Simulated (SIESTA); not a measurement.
CuPd (Skaergaardite) under changes of volume

One of the cells (13.339 Å³/atom); the others are scaled copies at fixed shape and fractional positions:

```
Pd Cu
1.0
     2.98800    0.00000    0.00000
     0.00000    2.98800    0.00000
     0.00000    0.00000    2.98800
Pd Cu
1 1
Cartesian
  1.4940 1.4940 1.4940
  0.0000 0.0000 0.0000
```

```yaml
Program: SIESTA 5.4.2
Functional: LDA
Potentials_or_basis: PseudoDojo 0.4 standard (LDA files)
Basis: DZP (energy shift 0.003 Ry; two zetas on semicore shells)
Grid_cutoff: 800 Ry
Energy_shift: 0.003 Ry
k_mesh: 9 × 9 × 9
Occupations: fermi-dirac, width 0.05 eV
Spin: no spin polarisation
```

```tsv
volume (Å³/atom)	energy over the lowest point (meV/atom)	pressure (GPa)
12.538	0.00	1.6
12.805	1.10	-2.6
13.072	8.72	-6.3
13.339	22.08	-9.6
13.605	40.42	-12.3
13.872	63.07	-14.8
14.139	?	?
```

What does the run at 14.139 Å³/atom give?

Energy over the lowest point 89.53 meV/atom; pressure -16.9 GPa.

Worked out: A Birch-Murnaghan fit of order 3 (a polynomial in V^(-2/3)) to the other rows has its minimum at 12.63 Å³/atom with B0 = V·E''(V) = 204 GPa and B' = 5.5. It gives 89.54 meV/atom at 14.139 Å³/atom, against the run's 89.53, and -dE/dV = -16.9 GPa, against -16.9.

Energies are extrapolated to zero smearing.

Caveats: short orbitals over semicore shells can move pressures by several GPa; the basis of atomic orbitals isn't converged, which shifts pressures, moduli and gaps.

Cost: 7 timed runs behind this (LDA single point; inputs of 2 atoms) took 85 s to 2.3 min of wall time each (median 1.9 min), on one thread of AMD EPYC 7R43 (Zen 3). Launch command of the longest: `siesta < CuPd.fdf > CuPd.out 2>&1`. The hosts were shared with other jobs.
